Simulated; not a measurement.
Level of theory: DFT PBE, scalar-relativistic, plane waves, PAW. All cells share a 420 eV cutoff and Γ-centred k meshes spaced at most 0.3 Å⁻¹ (0.19 for metals, 2π included).

All energies are static (0 K, no zero-point motion). The comparison covers the computed candidates alone. The k mesh leaves about 4 meV/atom of noise in metals. No run is spin-polarised.

7 distinct structures were compared, and only named types are asked about.

**Question.** Which is lower for BAs, the zinc blende or the NaTl (B32) structure, and by how much?

**Answer.** The zinc blende structure, by 1722 meV/atom. It takes 13.9 Å³/atom against 13.5.

**Question.** Which is lower for BAs, the wurtzite or the NaTl (B32) structure, and by how much?

**Answer.** The wurtzite structure, by 1713 meV/atom. It takes 13.9 Å³/atom against 13.5.

**Question.** Which is lower for BAs, the zinc blende or the wurtzite structure, and by how much?

**Answer.** The zinc blende structure, by 9 meV/atom. It takes 13.9 Å³/atom against 13.9.

Run times: 11 of the runs behind this (PBE cell relaxation; inputs of 2 to 12 atoms) took 1.2 s to 5.5 min of wall time each (median 43 s), on 1 to 4 threads of various AMD EPYC and Arm Neoverse processors (where recorded). Some hosts were shared, so the times are rough. The program was a development build.
